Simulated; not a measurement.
Structures of AgBr: which is lowest?

Plane-wave DFT with scalar-relativistic PAW potentials, cutoff 420 eV, Γ-centred meshes chosen by cell and gap, Gaussian smearing with energies taken to zero width. Every cell was relaxed (cell and atoms) in a run of its own, within the symmetry of its start. Functional: PBEsol.

Relaxed structures (starts from databases or built by putting these elements on another compound's sites):
A. F-43m, 2 atoms in the computed cell, a = 6.137 Å; sites (symmetry × multiplicity) Ag -43m × 4, Br -43m × 4; start: database
B. Fm-3m, 2 atoms in the computed cell, a = 5.674 Å; sites (symmetry × multiplicity) Ag m-3m × 4, Br m-3m × 4; start: database

Question: Rank them by energy. Could pressure change the order?

Answer:
| structure | group | E − E(lowest) (meV/atom) | V (Å³/atom) | gap on mesh (eV) |
| --- | --- | --- | --- | --- |
| B | Fm-3m | 0.0 | 22.83 | 0.50 |
| A | F-43m | 6.7 | 28.89 | 0.89 |

B is lowest, 7 meV/atom under A. The lowest is also the densest of these, so pressure wouldn't bring one of the others in at first order. Other structures may lie lower than all of these, and vibrations aren't counted.

Of two timed runs behind this (PBEsol cell relaxation; inputs of 2 atoms), the shorter needed 3.3 s of wall time and the longer 4.4 s, on 2 threads of Intel Xeon 6975P-C (Granite Rapids). The hosts were shared, and the program was a development build.
